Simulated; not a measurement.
## CdTe: computed properties

These are results of DFT PBE, scalar-relativistic, plane waves, PAW, not measurements.

Plane waves to 420 eV, a k mesh through Γ of 10×10×6 on the computed 4-atom cell and Gaussian smearing (0.02 eV); no spin polarisation.

The structure is relaxed at this level of theory with its symmetry kept. This wurtzite form isn't the usual stable structure of the compound.

```
Cd Te
1.0
     2.33826   -4.04665    0.00000
     2.33826    4.04665    0.00000
     0.00000    0.00000    7.66661
Cd Te
2 2
Direct
  0.83371 0.16629 0.00024
  0.16629 0.83371 0.50024
  0.16710 0.83290 0.87476
  0.83290 0.16710 0.37476
```

| Property | Result |
| --- | --- |
| Space group | Cmc2_1 (No. 36) |
| Volume per atom | 244.8 bohr³ |
| Formation energy from the elements' standard states (uncorrected) | -0.461 eV/atom |
| Kohn–Sham band gap | 0.61 eV, direct at Γ |
| Löwdin character of the top 1 eV of the valence band | Te 5p 92 %, unprojected 4 % |
| Löwdin character of the lowest 1 eV of the conduction band | Cd 5s 52 %, Te 5p 28 %, Te 5s 16 % |
| Electron masses at the edge by Cartesian direction of the standard setting (m_e; degenerate bands sorted by energy; no spin-orbit coupling) | x: 0.060; y: 0.060; z: 0.056 |
| Hole masses at the edge by Cartesian direction of the standard setting (m_e; degenerate bands sorted by energy; no spin-orbit coupling) | x: 1.3, 0.063; y: 0.60, 0.067; z: 1.3, 1.3 |
| Bader charges (e) | Cd (2 in the cell) 0.53, Te (2 in the cell) -0.53 |

Spin-orbit coupling is left out, which matters for the bands of heavy elements.

Run times: 4 of the runs behind this (inputs of 2 to 4 atoms) took 10 s to 4.6 min of wall time each, on one thread of Intel Xeon Platinum 8375C (Ice Lake), where recorded. Of these: PBE single point, 4.6 min. Launch command of the longest: `dft run input.yaml --threads 1 --pin off --max-ram 2560MiB --backend cpu --events-out ev --progress --plain --runs-dir out`. Some hosts were shared, so the times are rough. The program was a development build.
